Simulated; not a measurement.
This script for a convergence test of the plane-wave cutoff of TiHgO3, space group Pm-3m with the DFT code, driven from Python holds a mistake.

The script, `run_ecut.py`:
```python
'''Cutoff test for TiHgO3.'''

import dft
import pandas as pd
from pymatgen.core import Lattice, Structure
from pymatgen.io.ase import AseAtomsAdaptor

pmg_structure = Structure(
    Lattice([[3.92131, 0.0, 0.0], [0.0, 3.92131, 0.0], [0.0, 0.0, 3.92131]]),
    ['Ti', 'Hg', 'O', 'O', 'O'],
    [
        [0.5, 0.5, 0.5],
        [0.0, 0.0, 0.0],
        [0.5, 0.5, 0.0],
        [0.5, 0.0, 0.5],
        [0.0, 0.5, 0.5],
    ],
)
structure = dft.Crystal.from_ase(AseAtomsAdaptor.get_atoms(pmg_structure))

calculation = (
    structure.calculation()
    .occupations('fixed')
    .scf(extra_bands=2)
    .kpoints(6, center='gamma')
    .mixing('anderson', beta=0.7)
    .functional('pbesol')
)

rows = []
for value in [300, 400, 500, 600]:
    summary = calculation.basis(value).run(threads=1, backend='cpu').report
    rows.append((value, summary['free_energy_ev'] / len(summary['lattice']['sites']), summary['n_iterations'], summary['n_pw']))

table = pd.DataFrame(rows, columns=['cutoff (eV)', 'F/atom (eV)', 'iterations', 'plane waves'])
print(table.round(5).to_string(index=False))

# differences from the last row
for row in rows[:-1]:
    shift = 1000 * (row[1] - rows[-1][1])
    print(f'{row[0]}: {shift:+.2f} meV/atom' + ('  (within 1 meV)' if abs(shift) < 1 else ''))
```

`python run_ecut.py` gives:
```text
DeckWarning: basis.ecutwfc = 300 eV is below the records' recommended 420 eV, and the density's cutoff is lower with it unless basis.ecutrho_ratio is high enough to keep the records' density cutoff: compare with a run at a higher cutoff
RunWarning: iter 1: σ=0 fill of 25 bands saw a band overlap (occupied 11.0582 eV > unoccupied 10.2771 eV) — on an unconverged iterate often a transient of an unconverged empty band; one that stands at the close is told there (band_overlap_at_count); if the run fails to converge, the spectrum is likely genuinely metallic at σ=0 — use a smearing of finite width or the tetrahedron method (which not every kind of run takes: see the entry of scf.occupations.method in the input reference), with at [...]
RunWarning: a fill by count may have filled part of one level: at k-index 19 the highest filled band, 10.712116 eV, and the lowest empty band, 10.712116 eV, stand 1.066e-14 eV apart, within the solve's uncertainty, 3.162e-4 eV. If they are one level, whatever splits it, however little, can move the result. A smearing (`scf.occupations.method` with a `width`) well over the split that the run's distortions make, where the deck can take one, can fill the level evenly. On an open shell (a free [...]
RunWarning: the bands overlap at the fill by count (25 filled at each k-point of a channel): the highest filled level, 10.826861 eV at k-index 9, stands 0.7613 eV over the lowest empty one, 10.065568 eV at k-index 0, so that a fill of the lowest levels lies lower and no gap is reported. A metal, or a carrier in a host's bands, wants a smearing of finite width or the tetrahedron method (`scf.occupations.method`). A defect's level that its images broaden is meant whole, and this fill is then the [...]
DeckWarning: basis.ecutwfc = 400 eV is below the records' recommended 420 eV, and the density's cutoff is lower with it unless basis.ecutrho_ratio is high enough to keep the records' density cutoff: compare with a run at a higher cutoff
 cutoff (eV)  F/atom (eV)  iterations  plane waves
         300  -3564.78968           8          739
         400  -3565.12312           7         1045
         500  -3565.13234           7         1551
         600  -3565.13275           7         2007
300: +343.07 meV/atom
400: +9.62 meV/atom
500: +0.40 meV/atom  (within 1 meV)
```
(Warnings from the package without file and line, shortened, repeats left out.)

The script ran to its end, but the result can't be trusted. Why?

The fault: fixed occupations, though the bands overlap at this level of theory. The correction:

```diff
--- before
+++ after
@@ -22,3 +22,3 @@
     structure.calculation()
-    .occupations('fixed')
+    .occupations('fermi_dirac', width=0.1)
     .scf(extra_bands=2)
```

The mended script runs so:

`python run_ecut.py` gives:
```text
DeckWarning: basis.ecutwfc = 300 eV is below the records' recommended 420 eV, and the density's cutoff is lower with it unless basis.ecutrho_ratio is high enough to keep the records' density cutoff: compare with a run at a higher cutoff
DeckWarning: basis.ecutwfc = 400 eV is below the records' recommended 420 eV, and the density's cutoff is lower with it unless basis.ecutrho_ratio is high enough to keep the records' density cutoff: compare with a run at a higher cutoff
 cutoff (eV)  F/atom (eV)  iterations  plane waves
         300  -3564.79533           8          739
         400  -3565.12854           7         1045
         500  -3565.13777           7         1551
         600  -3565.13817           7         2007
300: +342.83 meV/atom
400: +9.63 meV/atom
500: +0.40 meV/atom  (within 1 meV)
```
(Warnings from the package without file and line.)

Notes:
- The run is spin-unpolarised.
- The mesh is modest for a metal, so energies can be off by several to tens of meV an atom and pressures by half a GPa or more; differences at equal mesh fare better.
- Spin-orbit coupling, which matters for elements this heavy, is left out.
- This cell is a computed structure, which may not be the phase found in nature.
- Shifts are counted from the last row, which is itself no proven limit.
- Wall time of the script: 5.7 s on 1 thread of Intel(R) Xeon(R) Platinum 8488C (Sapphire Rapids), with other jobs on the host, peak memory 0.55 GiB.

(Lines on the test bed's own set-up are left out of the output.)
